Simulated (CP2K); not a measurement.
## LiBr under changes of volume

One of the cells (20.812 Å³/atom); the others are scaled copies at fixed shape and fractional positions:

```
CELL_PARAMETERS angstrom
3.89001 0.00000 0.00000
1.94500 3.36884 0.00000
1.94500 1.12295 3.17618
ATOMIC_POSITIONS crystal
Br 0.50000 0.50000 0.50000
Li 0.00000 0.00000 0.00000
```

* Program: CP2K 2026.2
* Functional: LDA
* Potentials or basis: GTH_POTENTIALS Br GTH-PADE-q7, Li GTH-PADE-q3; TZVP-MOLOPT-PBE-GTH basis
* Density cutoff: 6123 eV
* k mesh: 8 × 8 × 8
* Occupations: fermi-dirac, width 0.0259 eV
* Spin: no spin polarisation

```tsv
volume (Å³/atom)	energy over the lowest point (meV/atom)	pressure (GPa)	gap on the mesh (eV)
19.563	0.00	-1.0	4.88
19.979	3.47	-1.6	4.78
20.395	?	?	?
20.812	14.39	-2.6	4.60
21.228	21.54	-2.9	4.51
21.644	29.64	-3.3	4.43
22.060	38.60	-3.6	4.36
```

What does the run at 20.395 Å³/atom give?

Energy over the lowest point 8.32 meV/atom; pressure -2.1 GPa; gap on the mesh 4.68 eV.

Worked out: A Birch-Murnaghan fit of order 3 (a polynomial in V^(-2/3)) to the other rows has no minimum within the range. It gives 8.31 meV/atom at 20.395 Å³/atom, against the run's 8.32, and -dE/dV = -2.1 GPa, against -2.1. 

Energies are extrapolated to zero smearing.

Caveats: the basis of atomic orbitals isn't converged, which shifts pressures, moduli and gaps.

Spin-orbit coupling on Br is left out.

Cost: 7 timed runs behind this (LDA single point; inputs of 2 atoms) needed 9.1 to 14 s of wall time each (median 12 s), on one thread of Arm Neoverse V1. Launch command: `OMP_NUM_THREADS=1 cp2k.psmp -i libr_eos.inp -o libr_eos.out`. The hosts were shared, so the times are rough.
